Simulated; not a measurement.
# Zr5Al3, one structure, two calculations

Cell: a Materials Project structure (computed, not necessarily an observed phase).

Space group P6_3/mcm (No. 193); a = 8.3453, c = 5.5418 Å, γ = 120.00°.

```csv
site,Wyckoff,site symmetry,x,y,z
Zr1,4d,3.2,0.6667,0.3333,0.5000
Zr5,6g,m2m,0.0000,0.7611,0.7500
Al,6g,m2m,0.0000,0.3931,0.7500
```

One atom of each set is listed.

First run. The numbers come from a DFT calculation (PBE, plane waves and PAW, scalar-relativistic, 420 eV cutoff, Γ-centred 5×5×6 k-points, Fermi–Dirac smearing 0.05 eV).

```tsv
site	V_zz (10²¹ V/m²)	η
Zr1	11.90	0.00
Zr5	-5.40	0.68
Al	1.16	0.66
```

Second run. The same atoms and settings, except that the cutoff is 300 eV.

Task: What does the second run give?

Result: 

| site | V_zz | η | change of V_zz |
| --- | --- | --- | --- |
| Zr1 | 11.93 | 0.00 | +0.03 |
| Zr5 | -5.41 | 0.67 | -0.01 |
| Al | 1.15 | 0.65 | -0.01 |

No V_zz moves by more than 0.03.

The run finds no gap above 0.1 eV (a metal, or nearly one), so the gradients can move by 10 % or more with the k-mesh. Without spin–orbit coupling (the program notes it for Zr) the gradients can shift by some per cent, and by up to a factor of two, as the program warns.

Cost: of two timed runs behind this (inputs of 16 atoms), the shorter needed 17 s of wall time and the longer 27 s, on one thread of Intel Xeon 6975P-C (Granite Rapids). Launch command: `dft run input.yaml --threads 1 --pin off --max-ram 2560MiB --backend cpu --events-out ev --progress --plain --runs-dir out`. The hosts were shared, and the program was a development build.
